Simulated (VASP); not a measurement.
## PrAs under changes of volume

One of the cells (25.774 Å³/atom); the others are scaled copies at fixed shape and fractional positions:

```
CELL_PARAMETERS angstrom
3.95069 0.00000 0.00000
0.00000 3.95069 0.00000
0.00000 0.00000 3.30271
ATOMIC_POSITIONS crystal
Pr 0.00000 0.00000 0.00000
As 0.50000 0.50000 0.50000
```

The cell comes from a database or a generator and needn't be the stable form of this composition.

```yaml
Program: VASP 6.6.1
Functional: PBE
Potentials_or_basis: VASP PAW PBE potentials, release 64 (Pr, As)
Cutoff: 520 eV
k_mesh: 7 × 7 × 8
Occupations: fermi-dirac, width 0.05 eV
Spin: collinear spin, ferromagnetic start
Starting_moments: "[2.0, 0.0] μB"
```

```tsv
volume (Å³/atom)	energy over the lowest point (meV/atom)	pressure (GPa)	moment (μB per cell)
23.753	0.00	0.5	2.39
24.258	0.62	-0.8	2.41
24.764	5.16	-2.0	2.42
25.774	24.25	-4.0	2.44
26.280	38.04	-4.8	2.45
26.785	?	?	?
```

Problem. What does the run at 26.785 Å³/atom give?

Solution. Energy over the lowest point 54.26 meV/atom; pressure -5.5 GPa; moment 2.47 μB per cell.

Worked out: A Birch-Murnaghan fit of order 3 (a polynomial in V^(-2/3)) to the other rows has its minimum at 23.93 Å³/atom with B0 = V·E''(V) = 64 GPa and B' = 4.9 at fixed shape and positions, which overstates the stiffness. It gives 54.19 meV/atom at 26.785 Å³/atom, against the run's 54.26, and -dE/dV = -5.5 GPa, against -5.5. A straight line through the other rows of the moment, of slope 0.0225 μB per Å³/atom, extrapolates to 2.46 μB, against the run's 2.47.

Energies are extrapolated to zero smearing.

Caveats: the magnetic or orbital state may not be the lowest; without U or exact exchange the f levels are misplaced, which can close gaps and shift moments and volumes.

Run times: 6 timed runs behind this (PBE equation of state; inputs of 2 atoms) took 73 to 98 s of wall time each (median 85 s), on one MPI rank of Intel Xeon 6975P-C (Granite Rapids). Launch command: `mpirun -np 1 vasp_std > vasp.out`. The hosts were shared, so the times are rough.
